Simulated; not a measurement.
The system is CrSBr.

```
CELL_PARAMETERS angstrom
3.54046 0.00000 0.00000
0.00000 4.75547 0.00000
0.00000 0.00000 8.39404
ATOMIC_POSITIONS crystal
Br 0.50000 0.50000 0.33404
Br 0.00000 0.00000 0.66596
Cr 0.00000 0.50000 0.12126
Cr 0.50000 0.00000 0.87874
S 0.00000 0.00000 0.07050
S 0.50000 0.50000 0.92950
```

The cell is a database's computed one.

Base run:

```yaml
Program: an electronic-structure code
Functional: PBEsol
Potentials_or_basis: built-in PAW
Cutoff: "420 eV (not typed: the program's choice for these potentials)"
k_mesh: 6 × 5 × 3
Occupations: fermi-dirac, width 0.05 eV
Spin: collinear spin, ferromagnetic start
Starting_moments: "[0.0, 0.0, 3.75, 3.75, 0.0, 0.0] μB"
Fixed_moment: 7.5 μB
```

Its results: pressure -0.1 GPa; site moments Br +0.11; Cr +2.96; S +0.10 μB; largest force 0.132 eV/Å.

**Question.** The run is repeated on the same cell with these changes: fixed moment from 7.5 μB to 4.5 μB; moments at the start from [0.0, 0.0, 3.75, 3.75, 0.0, 0.0] to [0.0, 0.0, 2.25, 2.25, 0.0, 0.0]. What comes out?

**Answer.** Pressure -5.1 GPa; site moments Br -0.02; Cr +2.13; S -0.11 μB; largest force 0.437 eV/Å.

Caveats: the total moment is fixed, so each spin has its own Fermi level; only a ferromagnetic start was run, and an antiferromagnetic order may lie lower in energy; the PAW data sets come from PBE, with cores solved anew for the run's functional, which leaves a small shift of forces and pressure; the thresholds are loose for stress.

Time and hardware: of two timed runs behind this (PBEsol single point; inputs of 6 atoms), the shorter took 12 s of wall time and the longer 15 s, on 2 threads of Arm Neoverse V1. Launch command: `dft run input.yaml --threads 2 --pin off --max-ram 5632MiB --backend cpu --events-out ev --progress --plain --runs-dir out`. The hosts were shared, so the times are rough. The program was a development build.
